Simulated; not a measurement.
# CaTiO3: the band gap up the ladder of functionals

An exercise on one series of results from a longer session: the logs are not shown, and one member is left open.

Program: an electronic-structure code. PAW datasets, plane waves. No spin polarisation and no zero-point or thermal motion.

## The structure to begin with

The cell was relaxed beforehand with r2SCAN.

Space group Pnma (No. 62), orthorhombic; conventional cell a = 5.451 Å, b = 7.624 Å, c = 5.361 Å, 11.14 Å³ an atom. Around Ca lie 8 O at 2.34–2.66 Å; around Ti lie 6 O at 1.95–1.96 Å; around O lie 2 Ti at 1.95 Å and 2 Ca at 2.34–2.44 Å; around O lie 2 Ti at 1.96 Å and 3 Ca at 2.37–2.66 Å.

Coordinates:

```cif
data_structure
_symmetry_space_group_name_H-M 'Pnma'
_symmetry_Int_Tables_number 62
_cell_length_a 5.4508
_cell_length_b 7.6243
_cell_length_c 5.3606
_cell_angle_alpha 90.000
_cell_angle_beta 90.000
_cell_angle_gamma 90.000
_cell_volume 222.78
loop_
_atom_site_label
_atom_site_type_symbol
_atom_site_symmetry_multiplicity
_atom_site_Wyckoff_symbol
_atom_site_fract_x
_atom_site_fract_y
_atom_site_fract_z
_atom_site_occupancy
Ca1 Ca 4 c 0.54210 0.75000 0.50868 1
Ti1 Ti 4 b 0.50000 0.50000 0.00000 1
O1 O 4 c 0.48093 0.75000 0.07667 1
O2 O 8 d 0.79026 0.95978 0.79085 1
```

The first run:

Input file input.yaml:

```yaml
crystal:
  lattice:
    - [5.4507783291, 0.0, 0.0]
    - [0.0, 7.6243319399, 0.0]
    - [0.0, 0.0, 5.360589022]
  atoms:
    - { symbol: Ca, position: [0.5421041058, 0.75, 0.5086769598] }
    - { symbol: Ca, position: [0.4578958942, 0.25, 0.4913230402] }
    - { symbol: Ca, position: [0.0421041058, 0.75, 0.9913230402] }
    - { symbol: Ca, position: [0.9578958942, 0.25, 0.0086769598] }
    - { symbol: Ti, position: [0.5, 0.5, 0.0] }
    - { symbol: Ti, position: [0.5, 0.0, 0.0] }
    - { symbol: Ti, position: [0.0, 0.5, 0.5] }
    - { symbol: Ti, position: [0.0, 0.0, 0.5] }
    - { symbol: O, position: [0.4809337724, 0.75, 0.0766693287] }
    - { symbol: O, position: [0.5190662276, 0.25, 0.9233306713] }
    - { symbol: O, position: [0.9809337724, 0.75, 0.4233306713] }
    - { symbol: O, position: [0.0190662276, 0.25, 0.5766693287] }
    - { symbol: O, position: [0.7902645687, 0.9597823686, 0.79085111] }
    - { symbol: O, position: [0.2097354313, 0.4597823686, 0.20914889] }
    - { symbol: O, position: [0.2097354313, 0.0402176314, 0.20914889] }
    - { symbol: O, position: [0.7902645687, 0.5402176314, 0.79085111] }
    - { symbol: O, position: [0.2902645687, 0.9597823686, 0.70914889] }
    - { symbol: O, position: [0.7097354313, 0.4597823686, 0.29085111] }
    - { symbol: O, position: [0.7097354313, 0.0402176314, 0.29085111] }
    - { symbol: O, position: [0.2902645687, 0.5402176314, 0.70914889] }
kpoints:
  mp_grid: { grid: [6, 4, 6] }
  band_path:
    path:
      - [[0.0, 0.0, 0.0], [0.5, 0.0, 0.0], [0.5, 0.5, 0.0], [0.0, 0.5, 0.0], [0.0, 0.0, 0.0], [0.0, 0.0, 0.5], [0.5, 0.0, 0.5], [0.5, 0.5, 0.5], [0.0, 0.5, 0.5], [0.0, 0.0, 0.5]]
      - [[0.5, 0.0, 0.0], [0.5, 0.0, 0.5]]
      - [[0.0, 0.5, 0.0], [0.0, 0.5, 0.5]]
      - [[0.5, 0.5, 0.0], [0.5, 0.5, 0.5]]
    npoints: 10
hamiltonian:
  xc: pbe
scf:
  occupations: { method: fermi_dirac, width: 0.02 }
  n_extra_bands: 9
output:
  forces: true
  stress: true
  eigenvalues: true
```

Among the steps run: Band structure with PBE; Single point with r2SCAN; HSE06; PBE0.

One of the session's tables, all rows but one given; the rest of the session is left out.

| level | gap (eV) |
| --- | --- |
| PBE | 2.44 |
| r2SCAN | 2.83 |
| HSE06 | 3.92 |
| PBE0 | ? |

**Question.** Estimate the row for PBE0.

The run gave: gap (eV): 4.65. In the column «gap (eV)» it is the highest.

Meshes: PBE 6×4×6, r2SCAN 6×4×6, HSE06 4×2×4, PBE0 4×2×4

What this shows: The gap runs from 2.44 eV (PBE) to 4.65 eV (PBE0). PBE reaches 62 % of the HSE06 value, and r2SCAN 72 %. PBE0 lies 0.73 eV above HSE06, which differs from it by screening the long-range exchange.

Limits of these values: Warnings in the runs' records: stress scf threshold loose, stress exchange threshold loose.

Wall-clock times with 20 atoms in the input: r2SCAN single point, 11 s; PBE band structure, 12 s; PBE0 single point, 1.7 min; HSE06 single point, 2.5 min. They ran on one NVIDIA H100 GPU, with 2 threads of AMD EPYC 7R13 (Zen 3). Each time covers all that its run computed. The hosts were shared, and the program was a development build.
